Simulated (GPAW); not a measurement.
MgCdS2:

```xyz
4
Lattice="3.8077 0.0000 0.0000 0.0000 3.8077 0.0000 0.0000 0.0000 5.3857" Properties=species:S:1:pos:R:3 pbc="T T T"
Cd    0.0000    0.0000    0.0000
S     1.9038    1.9038    0.0000
S     0.0000    0.0000    2.6929
Mg    1.9038    1.9038    2.6929
```

The cell comes from a database or a generator and needn't be the stable form of this composition.

| Quantity | Value |
| --- | --- |
| Program | GPAW 26.7.0 |
| Task | relaxation of cell and atoms |
| Functional | PBEsol |
| Potentials or basis | PAW data sets generated in the run's folder for this functional |
| Cutoff | 800 eV |
| Basis | pw |
| k mesh | 5 × 5 × 4 |
| Occupations | fermi-dirac, width 0.05 eV |
| Spin | no spin polarisation |

At the start: pressure -3.2 GPa; volume 19.52 Å³/atom.

Where does the relaxation end?

Over 4 steps the energy falls by 8.6 meV/atom and the volume is 18.69 Å³/atom (-4.2 %); space group P4/mmm (No. 123, to 0.05 Å).

Step by step:
| step | energy change (eV) | largest force (eV/Å) | pressure (GPa) | volume (Å³) |
| --- | --- | --- | --- | --- |
| 1 | 0.0000 | 0.0000 | -3.24 | 78.08 |
| 2 | -0.0063 | 0.0000 | -2.95 | 77.75 |
| 3 | -0.0341 | 0.0000 | 0.18 | 74.61 |
| 4 | -0.0343 | 0.0000 | -0.01 | 74.78 |

Final structure:
```yaml
crystal:
  lattice:
    - [3.75386, 0.00000, 0.00000]
    - [0.00000, 3.75386, 0.00000]
    - [0.00000, 0.00000, 5.30655]
  atoms:
    - { symbol: Cd, position: [0.00000, 0.00000, 0.00000] }
    - { symbol: S, position: [0.50000, 0.50000, 0.00000] }
    - { symbol: S, position: [0.00000, 0.00000, 0.50000] }
    - { symbol: Mg, position: [0.50000, 0.50000, 0.50000] }
```

Caveat: the real-space grid changes only in steps as the cell moves.

Timing: the PBEsol cell relaxation behind this (4 atoms in its input) took 2.1 min of wall time on one thread of Arm Neoverse V1. The host was shared with other jobs, which can slow a run.
